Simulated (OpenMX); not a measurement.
## SiTe2 under changes of volume

One of the cells (30.107 Å³/atom); the others are scaled copies at fixed shape and fractional positions:

```xyz
3
Lattice="3.8256 0.0000 0.0000 -1.9128 3.3131 0.0000 0.0000 0.0000 7.1260" Properties=species:S:1:pos:R:3 pbc="T T T"
Te    1.9128    1.1044    1.6147
Te    0.0000    2.2087    5.5113
Si    0.0000    0.0000    0.0000
```

The cell comes from a database or a generator and needn't be the stable form of this composition.

```yaml
Program: OpenMX 3.8.5
Functional: PBE
Potentials_or_basis: OpenMX 2013 PBE set, Te7.0-s3p2d2f1, Si7.0-s2p2d1, fixed grid of 45 × 45 × 96 points
k_mesh: 9 × 9 × 5
Occupations: fermi-dirac, width 0.05 eV
Spin: no spin polarisation
```

| volume (Å³/atom) | energy over the lowest point (meV/atom) | largest force (eV/Å) |
| --- | --- | --- |
| 27.745 | 37.85 | 0.933 |
| 28.336 | 20.79 | 0.712 |
| 28.926 | 9.19 | 0.513 |
| 30.107 | 0.00 | 0.178 |
| 30.697 | 1.53 | 0.013 |
| 31.287 | ? | ? |

Task: What does the run at 31.287 Å³/atom give?

Result: Energy over the lowest point 6.50 meV/atom; largest force 0.131 eV/Å.

Worked out: A Birch-Murnaghan fit of order 3 (a polynomial in V^(-2/3)) to the other rows has its minimum at 30.16 Å³/atom with B0 = V·E''(V) = 54 GPa and B' = 4.4 at fixed shape and positions, which overstates the stiffness. It gives 6.58 meV/atom at 31.287 Å³/atom, against the run's 6.50.

Energies are extrapolated to zero smearing.

Caveats: the basis has few d functions beyond the semicore shells, which can make volumes several per cent too large; this functional lacks dispersion, which binds the layers, so the pressure and a relaxed spacing across them are unreliable; the basis of atomic orbitals isn't converged, which shifts pressures, moduli and gaps.

Cost: 6 timed runs behind this (PBE single point; inputs of 3 atoms) needed 3.5 to 4.3 min of wall time each (median 4.2 min), on one thread of Intel Xeon Platinum 8488C (Sapphire Rapids). Launch command: `openmx SiTe2.dat -nt 1 > SiTe2.std`. The hosts were shared, so the times are rough.
